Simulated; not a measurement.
A series in volume per atom on InP

Results calculated with an electronic-structure code, not measured. Periodic Kohn-Sham DFT of a crystal at fixed atoms; pressure and stress are positive in compression; the energy is the free energy less that of spherical unpolarised free atoms; site moments are those in the method's own spheres, positive along +z.

Cell of the first row (space group Fm-3m, No. 225):
```
InP
1.0
      0.0000     2.7967     2.7967
      2.7967     0.0000     2.7967
      2.7967     2.7967     0.0000
In P
1 1
Direct
  0.00000 0.00000 0.00000
  0.50000 0.50000 0.50000
```

Settings of every row: method frozen-core PAW; functional LDA; relativity scalar; k mesh 11x11x11; filling fermi-dirac; smearing width 0.05 eV; wave cutoff 420 eV; paw set soft_2.

Atom start moment: 0 on all atoms.

Limits: PAW files made with PBE.

| row | volume per atom (Å³) | pressure (GPa) |
| --- | --- | --- |
| 1 | 21.875 | -6.896 |
| 2 | 22.34 | ? |
| 3 | 22.806 | -8.864 |
| 4 | 23.038 | -9.28 |
| 5 | 23.271 | -9.666 |
| 6 | 23.504 | -10.024 |
| 7 | 23.737 | -10.356 |
| 8 | 24.202 | -10.947 |
| 9 | 24.667 | -11.448 |

Question: what pressure should row 2 give?

Worked fit of pressure. Take u = (V_r/V)^(2/3) − 1 with V_r = 23.388 Å³ an atom, which is twice the finite (Eulerian) strain; such expansions in the strain, on which the Birch-Murnaghan equation of state is built, carry the rest volume and the bulk modulus. The shown rows have u = 0.04559, 0.01694, 0.0101, 0.00335, -0.00329, -0.00983, -0.02255, -0.03487. Least squares give pressure = −9.8485 + 54.048 × u + 235.02 × u² GPa; a straight line predicts inner rows, each left out in turn, worse (root mean square 0.12 against 0.0014 GPa). The rows lie off it by 0.000, 0.001, -0.001, -0.001, 0.000, 0.001, 0.001, -0.001. The withheld row has u = 0.03103, so the fit gives −9.8485 + 54.048 × (0.03103) + 235.02 × (0.03103)² = -7.945 GPa.

The calculation gave -7.945 GPa. The fit meets it to the printed digit.

Time and hardware: 9 timed runs behind this (inputs of 2 atoms) took 2.6 to 12 s of wall time each (median 2.7 s), on one thread of Intel Xeon Platinum 8488C (Sapphire Rapids). Launch command: `dft run input.yaml --threads 1 --pin off --max-ram 3072MiB --backend cpu --events-out ev --progress --plain --runs-dir out`. The hosts were shared with other jobs. The program was a development build.
